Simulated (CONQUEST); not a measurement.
# Mn (P6_3/mmc) in CONQUEST: single point with PBE

Aim: the single point of Mn with PBE.

Program: CONQUEST 1.3. These are calculated values, not measurements. Logs are shortened: lines on timing, memory, paths and dates and some standing lists are left out, and cuts for length are marked.

### 1 The cell of the first run

It takes space group P6_3/mmc (No. 194, hexagonal). Conventional cell: a = 2.380 Å, b = 2.380 Å, c = 3.858 Å, α = 90.00°, β = 90.00°, γ = 120.00°. Mn (site symmetry -6m2) is surrounded by 12 Mn at 2.37 to 2.38 Å.

This isn't the form of Mn at room conditions, which is a 58-atom cubic cell.

### 2 Single point, PBE, collinear spin, zero start (volume scaled by 0.88)

The input, Conquest_input:

```
IO.Title Mn
IO.Coordinates coords.dat
IO.FractionalAtomicCoords T
IO.Iprint 2
IO.Iprint_init 1
General.NumberOfSpecies 1
General.PseudopotentialType hamann
AtomMove.TypeOfRun static
AtomMove.FullStress T
Grid.GridCutoff 150
DM.SolutionMethod diagon
Diag.MPMesh T
Diag.GammaCentred T
Diag.MPMeshX 6
Diag.MPMeshY 4
Diag.MPMeshZ 4
Diag.kT 0.00183747
minE.SCTolerance 1e-6
Diag.SmearingType 1
Diag.MPOrder 1
SC.MaxIters 100
IO.AtomChargeOutput T
Spin.SpinPolarised T
Spin.FixSpin F
SC.LinearMixingFactor 0.3
SC.MaxPulay 8
IO.DumpChargeDensity T
IO.DumpTotPot T
%block ChemicalSpeciesLabel
1 54.940 Mn
%endblock
```

The input, coords.dat:

```
    4.4976198596     0.0000000000     0.0000000000
    0.0000000000     7.2910133968     0.0000000000
    0.0000000000     0.0000000000     7.7901061082
4
  0.0000000000   0.2500000000   0.6666666670 1 T T T
  0.5000000000   0.2500000000   0.1666666670 1 T T T
  0.0000000000   0.7500000000   0.3333333330 1 T T T
  0.5000000000   0.7500000000   0.8333333330 1 T T T
```

Potentials or basis: PseudoDojo NC PBE, SZP, grid cutoff 150 Ha.

Started as:

```
$ Conquest
```

What it wrote:

```text
Simulation cell dimensions:     4.4976 a0 x     7.2910 a0 x     7.7901 a0

      Atomic coordinates (a0)
         Atom         X         Y         Z  Species
            1    0.0000    1.8228    5.1934        1
            2    2.2488    1.8228    1.2984        1
            3    0.0000    5.4683    2.5967        1
            4    2.2488    5.4683    6.4918        1

         Monkhorst-Pack mesh:   6 x   4 x   4 gamma-centred
        This calculation includes non-local pseudopotentials,
         with a maximum core radius of      7.15384292

    Job title: Mn
    Job to be run: static calculation

    Ground state search:
      Support functions represented with PAO basis
      1:1 PAO to SF mapping
      Spin-polarised electrons; population difference free
      Solving for the K matrix using diagonalisation
      Using order  1 Methfessel-Paxton smearing

    Integration grid size:     32 x   48 x   48

    Integration grid spacing:  0.141 a0 x 0.152 a0 x 0.162 a0

    Number of species:  1
    --------------------------------------------------------
    |   #  mass (au)  Charge (e)  SF Rad (a0)  NSF  Label  |
    --------------------------------------------------------
    |   1     54.940      15.000        7.466   13  Mn     |
    --------------------------------------------------------
          SCF tolerance:                 0.00000100
          SCF iterations:               100

    The functional used will be GGA PBE96

           radial cut-off to be used is taken to be max PAO cut-off radius for this species:    7.153843

           greatest ang. mom. for making density from PAOs:  2
    Minimum blocs/proc is     1152. Maximum blocs/proc is     1152
    set_atom_dens: In set_atomic_density, electrons (spin=1):      30.000000000000
    set_atom_dens: In set_atomic_density, electrons (spin=2):      30.000000000000
 matrix_size & matrix_size_padH =           52          52

    Screened ion int: energy:    -340.018610014397 Ha

    new_SC_potl: Starting.  Tolerance:  0.10000E-05

    PulayMixSC: Starting Pulay mixing, A_up =  0.300 A_dn =  0.300
    PulayMixSC: Spin populations are to be relaxed.
          Harris-Foulkes Energy            :      -435.520413159405507 Ha
          GroundState Energy (kT --> 0)    :      -435.520461213119631 Ha
          Free Energy (E-TS)               :      -435.520485239976665 Ha
          DFT Total Energy                 :      -435.516243956208825 Ha
          Total number of electrons        :        59.999999999999901
          Number of electrons spin up      :        29.999999999999950
          Number of electrons spin down    :        29.999999999999950
          Spin polarisation (NeUP - NeDN)  :         0.000000000000000
    PulayMixSC: Pulay iteration     1 residual:              0.86571E-03
          Harris-Foulkes Energy            :      -435.518695746970479 Ha
          GroundState Energy (kT --> 0)    :      -435.518757223157252 Ha
          Free Energy (E-TS)               :      -435.518787961250666 Ha
          DFT Total Energy                 :      -435.518154228215508 Ha
          Total number of electrons        :        60.000006596715288
          Number of electrons spin up      :        30.000003298357644
          Number of electrons spin down    :        30.000003298357644
          Spin polarisation (NeUP - NeDN)  :         0.000000000000000
    PulayMixSC: Pulay iteration     2 residual:              0.47224E-03
          Harris-Foulkes Energy            :      -435.518478198807998 Ha
          GroundState Energy (kT --> 0)    :      -435.518523099912784 Ha
          Free Energy (E-TS)               :      -435.518545550465149 Ha
          DFT Total Energy                 :      -435.518482327308107 Ha
          Total number of electrons        :        60.000015394941897
          Number of electrons spin up      :        30.000007697470949
          Number of electrons spin down    :        30.000007697470949
          Spin polarisation (NeUP - NeDN)  :         0.000000000000000
    PulayMixSC: Pulay iteration     3 residual:              0.19147E-03
          Harris-Foulkes Energy            :      -435.518485967887614 Ha
          GroundState Energy (kT --> 0)    :      -435.518532205730594 Ha
          Free Energy (E-TS)               :      -435.518555324652141 Ha
          DFT Total Energy                 :      -435.518482854100967 Ha
          Total number of electrons        :        60.000022772044929
          Number of electrons spin up      :        30.000011386022464
          Number of electrons spin down    :        30.000011386022464
          Spin polarisation (NeUP - NeDN)  :         0.000000000000000
    PulayMixSC: Pulay iteration     4 residual:              0.26599E-04
          Harris-Foulkes Energy            :      -435.518483825027033 Ha
          GroundState Energy (kT --> 0)    :      -435.518530534121624 Ha
          Free Energy (E-TS)               :      -435.518553888668919 Ha
          DFT Total Energy                 :      -435.518483756815158 Ha
          Total number of electrons        :        60.000023623803479
          Number of electrons spin up      :        30.000011811901739
          Number of electrons spin down    :        30.000011811901739
          Spin polarisation (NeUP - NeDN)  :         0.000000000000000
    PulayMixSC: Pulay iteration     5 residual:              0.50869E-05
          Harris-Foulkes Energy            :      -435.518484301201283 Ha
          GroundState Energy (kT --> 0)    :      -435.518530735947991 Ha
          Free Energy (E-TS)               :      -435.518553953321316 Ha
          DFT Total Energy                 :      -435.518484292658400 Ha
          Total number of electrons        :        60.000023994867853
          Number of electrons spin up      :        30.000011997433926
          Number of electrons spin down    :        30.000011997433926
          Spin polarisation (NeUP - NeDN)  :         0.000000000000000
    PulayMixSC: Pulay iteration     6 residual:              0.15678E-05
          Harris-Foulkes Energy            :      -435.518484141180011 Ha
          GroundState Energy (kT --> 0)    :      -435.518530643678559 Ha
          Free Energy (E-TS)               :      -435.518553894927834 Ha
          DFT Total Energy                 :      -435.518484140961959 Ha
          Total number of electrons        :        60.000024283606223
          Number of electrons spin up      :        30.000012141803111
          Number of electrons spin down    :        30.000012141803111
          Spin polarisation (NeUP - NeDN)  :         0.000000000000000
    PulayMixSC: Pulay iteration     7 residual:              0.16071E-06
    PulayMixSC: Reached SCF tolerance of  0.16071E-06 after      7 iterations
      | Number of electrons (u/d)=        30.000012       30.000012
      |* band energy as 2Tr[K.H] =       -87.735077931784645 Ha
      |  screened ion-ion energy =      -340.018610014397495 Ha
      |  Ha correction           =         0.678198928447778 Ha
      |  XC correction           =        -8.442993744623891 Ha
      | GS Energy with kT -> 0   =      -435.518530643678559 Ha
      | Free Energy as E-TS      =      -435.518553894927834 Ha
      |* Harris-Foulkes energy   =      -435.518484141180011 Ha
      |* DFT total energy        =      -435.518484140961959 Ha
      |  estimated accuracy      =        -0.000000000218051 Ha

    force: Forces on atoms (Ha/a0)
    force:  Atom   X              Y              Z
    force:     1   0.0000000000   0.0000000000   0.0024260254
    force:     2  -0.0000000000   0.0000000000   0.0024260149
    force:     3  -0.0000000000  -0.0000000000  -0.0024260044
    force:     4  -0.0000000000  -0.0000000000  -0.0024260340

    force: Maximum force :        0.00242603(Ha/a0) on atom         4 in z direction
    force: Force Residual:        0.00242602 Ha/a0
    force: Total stress:        -64.44557967     0.00000000     0.00000000 GPa
                            -0.00000000   -62.56703318    -0.00000000
                             0.00000000    -0.00000000   -61.27379113
    force: Average pressure:     62.76213466 GPa

    force: Finished force
    get_E_and_F: Change in energy during last step of electronic optimisation:  0.16002E-06

    BIBLIOGRAPHY: Please consider citing the following references in the conquest.bib file

    CONQUEST:         Bowler2002pt, Miyazaki2004, Nakata2020
    Basis:            Bowler2019
    DM:               Bowler:2006xr
    Pseudopotentials: Hamann2013, Bowler2019
    XC functional:    Perdew1996
```

It took 1.7 min on 1 thread of Intel Xeon Platinum 8488C (Sapphire Rapids), shared host; peak memory 1.2 GiB.

Results:

```
Free energy            : -11851.0636 eV
Pressure               : 62.8 GPa
Largest force          : 0.125 eV/Å
Band gap on the k mesh : none (metal or under the smearing width)
Net moment             : 0.00 μB per cell
```

Forces on the atoms (eV/Å):
```
Mn   0.000  0.000  0.125
Mn   0.000  0.000  0.125
Mn   0.000  0.000 -0.125
Mn   0.000  0.000 -0.125
```

Stress tensor (GPa, compression positive):
```
64.45  0.00  0.00
 0.00 62.57  0.00
 0.00  0.00 61.27
```

Caveat: the k mesh is coarse (spacing up to 0.44 Å⁻¹), so the values aren't converged; the atomic basis is small; the basis of atomic orbitals isn't converged, which shifts pressures, moduli and gaps.
